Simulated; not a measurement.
What does this script print? It uses the Python package of the program (0.2.0).

The script reads `POSCAR`:
```text
RuN
1.0
   0.00000000    2.28213700    2.28213700
   2.28213700    0.00000000    2.28213700
   2.28213700    2.28213700    0.00000000
Ru N
1 1
Direct
   0.00000000    0.00000000    0.00000000
   0.75000000    0.75000000    0.75000000
```

Script `run_plus_u.py`:
```python
"""How the states of RuN follow the Hubbard U."""

from dataclasses import dataclass
import warnings

import dft
from ase.io import read
import numpy as np
from tabulate import tabulate


@dataclass
class Options:
    smearing: str = "fermi_dirac"
    width_ev: float = 0.15
    functional: str = "pbesol"
    mesh: tuple[int, ...] = (5, 5, 5)


cfg = Options()


def count_gap(report):
    # lowest empty less highest filled band, counting bands; zero where they overlap
    return max(report.get("gap_by_band_count_ev") or 0.0, 0.0)

warnings.simplefilter("ignore", dft.DeckWarning)

atoms = read("POSCAR", format="vasp")
run = dft.Crystal.from_ase(atoms)

setup = (
    run.calculation()
    .scf(lower_state_search="standard")
    .occupations(cfg.smearing, width=cfg.width_ev)
    .functional(cfg.functional)
    .kpoints(*cfg.mesh)
    .band_table()
)
rows = []
for u in [2.0, 4.0, 6.0, 8.0]:
    r = setup.hubbard("Ru", "d", u_eff=u).run(threads=1).report
    shell = r["hubbard"]["n_scf"]
    rows.append((u, count_gap(r), sum(shell) / len(shell), r["n_iterations"]))
print(tabulate(rows, headers=["U_eff eV", "gap by band count eV", "Ru d occupation (projector)", "iterations"], floatfmt=".4f", tablefmt="github"))
```

Output of `python run_plus_u.py`:
```text
|   U_eff eV |   gap by band count eV |   Ru d occupation (projector) |   iterations |
|------------|------------------------|-------------------------------|--------------|
|     2.0000 |                 0.0000 |                        6.9529 |            8 |
|     4.0000 |                 0.0000 |                        6.9691 |            8 |
|     6.0000 |                 0.0000 |                        6.9758 |            8 |
|     8.0000 |                 0.0000 |                        6.9764 |            9 |
```

The run is spin-unpolarised. U, its shell and the double counting are chosen to explore, and aren't derived for this compound. For a metal this mesh is far too coarse, so the numbers only illustrate the procedure. A gap by band count of zero or less means overlapping bands, a metal, and at an odd count of electrons it is no gap at all. A Hubbard U without spin forces both spins into the same orbitals, which can open a gap or pick a state that a spin-polarised run wouldn't. The structure comes from a database of computed cells and needn't be a stable or known phase. Gaps and levels are Kohn-Sham values on a finite set of k-points, without spin-orbit coupling. Shell occupations and the effect of U depend on the projectors; a run with no .spin step is spin-unpolarised, and each U may end in a state that isn't the lowest. The script silences the warnings on its input, which a real study should read. It ran for 4.4 s on 1 thread of Arm Neoverse V1, on a shared host, peak memory 0.37 GiB.

(A comment or docstring line of the script was reworded after the run, the code is as it ran.)
